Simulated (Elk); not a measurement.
## Magneto-optics of MnAu2 (I4/mmm)

```
Mn Au
1.0
    -1.68150    1.68150    4.29600
     1.68150   -1.68150    4.29600
     1.68150    1.68150   -4.29600
Mn Au
1 2
Direct
  0.00000 0.00000 0.00000
  0.35000 0.35000 0.00000
  0.65000 0.65000 0.00000
```

Geometry: a structure as deposited in COD (the entry's cell lengths or inner coordinates differ somewhat from later room-temperature determinations); nothing is relaxed.

Functional, mesh and filling: LDA, 12×12×12 k mesh, Fermi–Dirac smearing of 0.05 eV. Elk is version 11.2.3 with local patches, all-electron APW+lo. Site moments are integrated in spheres about the atoms. Seed fields start moments on Mn1↑.

Spin–orbit coupling is on, with moments along z. The ground state is converged again, to looser thresholds, on a 19×19×19 mesh, where the moments are read and the optical conductivity of independent particles is summed with a Lorentzian width of 0.5 eV and a Drude term of the same width. θ + iε = −σxy/(σxx √(1 + 4πiσxx/ω)) for light along z, polarised along x, and the spin magnetisation along +z, which has the majority spins' angular momentum along −z.

```csv
ħω (eV),rotation θ (°),ellipticity ε (°),Re σxx (10¹⁵ s⁻¹),ω Im σxy (10³⁰ s⁻²)
0.30,-0.023,+0.066,7.54,+0.009
0.50,-0.026,+0.120,5.76,+0.024
0.70,-0.048,+0.198,4.56,+0.047
0.90,-0.119,+0.293,3.88,+0.082
1.10,-0.266,+0.358,3.55,+0.133
1.30,-0.458,+0.327,3.46,+0.202
1.50,-0.608,+0.191,3.50,+0.287
1.70,-0.665,+0.008,3.60,+0.376
1.90,-0.637,-0.150,3.72,+0.448
2.10,-0.589,-0.258,3.82,+0.504
2.29,-0.543,-0.360,3.90,+0.571
2.49,-0.467,-0.473,4.00,+0.640
2.69,-0.336,-0.560,4.11,+0.674
2.89,-0.182,-0.575,4.28,+0.652
3.09,-0.067,-0.529,4.52,+0.602
3.29,-0.010,-0.479,4.83,+0.573
3.49,+0.028,-0.467,5.15,+0.567
3.69,+0.097,-0.485,5.39,+0.510
3.89,+0.229,-0.482,5.50,+0.270
4.09,+0.386,-0.390,5.50,-0.174
4.29,+0.485,-0.210,5.42,-0.621
4.49,+0.488,-0.006,5.30,-0.876
4.69,+0.408,+0.170,5.15,-0.893
4.89,+0.274,+0.286,4.99,-0.718
5.09,+0.124,+0.329,4.83,-0.444
5.29,+0.004,+0.313,4.66,-0.187
5.49,-0.074,+0.279,4.50,-0.011
5.69,-0.130,+0.254,4.35,+0.107
5.89,-0.186,+0.234,4.23,+0.214
6.09,-0.247,+0.204,4.12,+0.326
6.29,-0.304,+0.157,4.03,+0.435
6.49,-0.346,+0.092,3.97,+0.528
6.68,-0.358,+0.017,3.92,+0.579
6.88,-0.340,-0.036,3.86,+0.569
```

Question: What spin and orbital moments go with this spectrum?

Answer: Site moments (μB): Mn1 3.45, Au2 0.08, Au3 0.08. Cell moment 3.93 μB. Orbital moments in the spheres (μB, signed like the spin moments): Mn1 -0.014, Au2 +0.016, Au3 +0.016.

Elk makes no search for lower states. An unnamed-code run of the same cell ends with similar spin moments, but no second code checked the orbital moments or the optical spectrum, which moves with the basis, the empty states and the mesh. Elk adds the coupling by second variation, which makes splittings of heavy p states low. These are results for the start and cell typed. The real compound can order otherwise, in a larger cell, or not at all, since semilocal functionals without spin fluctuations often overstate magnetism; near a collapse of the moment, mesh and smearing move it by tens of per cent.

Timing: the Elk run behind this (3 atoms in its input) took 23 min of wall time on 2 threads of AMD EPYC 9R45 (Zen 5). Command: `OMP_NUM_THREADS=2 elk`. The host was shared, so the time is rough.
